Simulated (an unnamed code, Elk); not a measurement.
Cs2O: Kohn–Sham core eigenvalues

```
Cs O
1.0
     2.12800    1.22860    6.33000
    -2.12800    1.22860    6.33000
     0.00000   -2.45720    6.33000
Cs O
2 1
Direct
  0.25600 0.25600 0.25600
  0.74400 0.74400 0.74400
  0.00000 0.00000 0.00000
```

Atoms are numbered in the order listed.

The cell is COD entry 9009127, as deposited and not checked against the literature; nothing was relaxed.

The calculation used DFT, PBE, all-electron APW+lo, Dirac cores, scalar-relativistic bands (Elk 11.2.3 with local patches).

The runs use a Γ-centred 8×8×8 k mesh, Fermi–Dirac smearing of 0.0136 eV, R·Kmax = 8 on the mean sphere radius, lmax = 10, no spin polarisation; Elk's stock basis has no local orbital for empty d or f shells, so empty levels can lie too high; the unnamed code's LAPW agrees with Elk's plain run of this crystal within 0.15 eV in the gap (where the two part, Elk's levels and gaps are left out).

Levels are Kohn–Sham eigenvalues in eV below the valence-band top. Cores are solved by the Dirac equation on point nuclei, without Breit or QED terms; the bands are scalar-relativistic. These are initial-state values: measured binding energies are usually larger (except deep s levels of the heaviest atoms), while splittings and shifts carry over better.

Cs1 (sphere radius 2.80 bohr, 53.08 e inside): 1s 35767.0, 2s 5604.0, 2p1/2 5271.6, 2p3/2 4919.3, 3s 1160.87, 3p1/2 1022.05, 3p3/2 954.54, 3d3/2 710.75, 3d5/2 696.41, 4s 214.70, 4p1/2 164.89, 4p3/2 151.12
O3 (sphere radius 1.80 bohr, 7.54 e inside): 1s 503.33

Task: What are the spin–orbit splittings of the core shells of Cs1?

Result: 2p 352.3 eV, 3p 67.5 eV, 3d 14.3 eV, 4p 13.8 eV.

Wall-clock with 3 atoms in the input: unnamed code, 71 s, on one thread (processor not recorded). The unnamed code was a development build.
